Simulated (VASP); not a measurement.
The system is B5H9.

```
B H
1.0
    -3.62297    3.62297    2.65504
     3.62297   -3.62297    2.65504
     3.62297    3.62297   -2.65504
B H
5 9
Direct
  0.23037 0.23037 0.00000
  0.19335 0.01893 0.17442
  0.84452 0.01893 0.82558
  0.01893 0.19335 0.17442
  0.01893 0.84452 0.82558
  0.45312 0.45312 0.00000
  0.38119 0.04467 0.33653
  0.70814 0.04467 0.66347
  0.04467 0.38119 0.33653
  0.04467 0.70814 0.66347
  0.98120 0.71835 0.00000
  0.71835 0.98120 0.00000
  0.71835 0.71835 0.73715
  0.98120 0.98120 0.26285
```

The cell comes from a database or a generator and needn't be the stable form of this composition.

Base run:

```yaml
Program: VASP 6.6.1
Functional: PBE
Potentials_or_basis: VASP PAW PBE potentials, release 64 (B, H)
Cutoff: 520 eV
k_mesh: 7 × 7 × 7
Occupations: fermi-dirac, width 0.05 eV
Spin: no spin polarisation
```

Its results: band gap on the k mesh 5.72 eV, indirect (least direct gap 5.91 eV); pressure 1.0 GPa; largest force 0.172 eV/Å.

Question: The run is repeated on the same cell with these changes: functional from PBE to r2SCAN; further incar settings from ALGO = Fast; EDIFF = 1e-08; NBANDS = 25 to ALGO = Normal; EDIFF = 1e-08; NBANDS = 25. What comes out?

Answer: Band gap on the k mesh 6.13 eV, indirect (least direct gap 6.32 eV); pressure -0.1 GPa; largest force 0.011 eV/Å.

Caveats: an odd mesh through Γ misses points on the zone boundary, where band edges often lie; the PAW data sets were made with another functional, which shifts forces and pressure a little (some runs).

Timing: of two timed runs behind this (inputs of 14 atoms), the shorter took 2.7 min of wall time and the longer 8.2 min, on one MPI rank of Intel Xeon 6975P-C (Granite Rapids). Launch command: `mpirun -np 1 vasp_std > vasp.out`. The hosts were shared with other jobs.
